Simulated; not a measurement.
# BaSi2 (P-3m1): the equilibrium volume

Aim: the volume at which the pressure of BaSi2 (P-3m1) vanishes.

Method: DFT PBE, scalar-relativistic, plane waves, PAW.

It takes space group P-3m1 (No. 164, trigonal). Conventional cell: a = 4.060 Å, b = 4.060 Å, c = 5.348 Å, α = 90.00°, β = 90.00°, γ = 120.00°. Ba (site symmetry -3m) is surrounded by 6 Si at 3.29 Å. Around Si (site symmetry 3m) lie 3 Si at 2.45 Å and 3 Ba at 3.29 Å.

Coordinates:

```
CELL_PARAMETERS angstrom
4.06044 0.00000 0.00000
-2.03022 3.51645 0.00000
0.00000 0.00000 5.34771
ATOMIC_POSITIONS crystal
Ba 0.00000 0.00000 0.00000
Si 0.33333 0.66667 0.43200
Si 0.66667 0.33333 0.56800
```

The structure above is the start of the run; the results belong to its end.

| quantity | value |
| --- | --- |
| volume | 25.541 Å³/atom |
| pressure | 0.01 GPa |
| conventional cell | a = 4.068 Å, b = 4.068 Å, c = 5.347 Å, α = 90.00°, β = 90.00°, γ = 120.00° |
| gap on the mesh | none (metal) |

What this shows: From the first run shown, the volume went from 25.45 to 25.54 Å³/atom (+0.3 %) in one relaxation, where the pressure is zero within 0.01 GPa.

Q: Write an input and a launch command for the first run that leads to these results.

One input that does so (others would too):

input.yaml

```yaml
crystal:
  lattice:
    - [4.0604431922, 0.0, 0.0]
    - [-2.0302215961, 3.516446955, 0.0]
    - [0.0, 0.0, 5.3477077713]
  atoms:
    - { symbol: Ba, position: [0.0, 0.0, 0.0] }
    - { symbol: Si, position: [0.3333333333, 0.6666666667, 0.432] }
    - { symbol: Si, position: [0.6666666667, 0.3333333333, 0.568] }
basis:
  ecutwfc: 420
  ecutrho_ratio: 4
kpoints:
  mp_grid: { grid: [10, 10, 6] }
hamiltonian:
  xc: pbe
scf:
  occupations: { method: gaussian, width: 0.05 }
output:
  forces: true
  stress: true
  eigenvalues: true
relax:
  f_tol: 0.01
  max_steps: 60
  cell: { stress_tol: 0.04 }
```

Run with:

```bash
$ dft run input.yaml --threads 8 --pin off --max-ram 15360MiB --backend cpu --events-out ev --progress --plain --runs-dir out
```

The PBE cell relaxation behind this (3 atoms in its input) needed 4.9 s (wall time) on 8 threads of Arm Neoverse V1, with a peak memory of 0.47 GiB. The host was shared, so the time is rough. The program was a development build.
